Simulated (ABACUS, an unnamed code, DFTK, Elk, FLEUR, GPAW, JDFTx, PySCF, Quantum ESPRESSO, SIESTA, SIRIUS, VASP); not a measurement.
One calculation of SnTe, 12 ways

```
Te Sn
1.0
     0.00000    3.15085    3.15085
     3.15085    0.00000    3.15085
     3.15085    3.15085    0.00000
Te Sn
1 1
Direct
  0.50000 0.50000 0.50000
  0.00000 0.00000 0.00000
```

Alike in all runs: task equation of state; functional PBEsol; k mesh 7 × 7 × 7; occupations fermi-dirac, width 0.05 eV; no spin polarisation; no spin-orbit coupling.

```
                                                                                      program and potentials  plane-wave cutoff (eV)                                  notes  equilibrium volume (Å³/atom)  bulk modulus (GPa)
                                                          DFTK, PseudoDojo SR PBEsol 0.4.1 standard (PBEsol)                    1088                                      -                         31.08                47.0
                                                                       Elk, all-electron APW+lo, large basis                       -                                      -                         31.03                47.0
                                              JDFTx, PseudoDojo-SR-PBEsol-0.4.1-standard with smoothed tails                    1088                                      -                         31.08                46.9
                                                 ABACUS, PseudoDojo NC SR 0.4.1 PBEsol standard, plane waves                    1129                                      -                         31.08                47.0
                                                                                  FLEUR, all-electron, FLAPW                       -                                      -                         31.04                46.8
                                              SIRIUS, PseudoDojo 0.4.1 PBEsol standard (scalar relativistic)                    1102                                      -                         31.08                47.0
SIESTA, files PseudoDojo sr-pbesol-0.4.1-standard, DZP (energy shift 0.003 Ry; two zetas on semicore shells)                       -                           atomic basis                         31.50                47.1
                                                     PySCF, DZVP-MOLOPT-SR/GTH-PBE (potentials made for PBE)                       -  atomic basis; potentials made for PBE                         32.54                44.1
                                                                           Quantum ESPRESSO, GBRV 1.5 PBEsol                     925                                      -                         30.93                47.0
                                                                        VASP, PBE PAW files Sn_d, Te, 520 eV                     520                potentials made for PBE                         31.05                46.9
                                                           GPAW, PAW data sets generated for this functional                     600                                      -                         30.85                47.1
                                                             unnamed, all-electron LAPW, scalar-relativistic                       -                                      -                         31.03                46.8
```

The equilibrium volume spans 30.85 (GPAW, PAW data sets generated for this functional) to 32.54 Å³/atom (PySCF, DZVP-MOLOPT-SR/GTH-PBE (potentials made for PBE)), with all-electron results at 31.03 to 31.04. The bulk modulus spans 44.1 (PySCF, DZVP-MOLOPT-SR/GTH-PBE (potentials made for PBE)) to 47.1 GPa (GPAW, PAW data sets generated for this functional), with all-electron results at 46.8 to 47.0. The equilibrium volume of PySCF, DZVP-MOLOPT-SR/GTH-PBE (potentials made for PBE) lies far from the others; the cause wasn't traced. The bulk modulus of PySCF, DZVP-MOLOPT-SR/GTH-PBE (potentials made for PBE) lies far from the others; the cause wasn't traced. Rows in atomic bases carry the error of their basis and grid, which can be large.

The functional is the same throughout but for its coding, so the spread measures potentials, basis and numerics; runs on potential files found faulty are left out.

Time and hardware: PBEsol equation of state in GPAW, 1.7 min on one thread. Time covers all that its run computed. The hosts were shared, and the unnamed code was a development build. The version of Quantum ESPRESSO was 7.5.
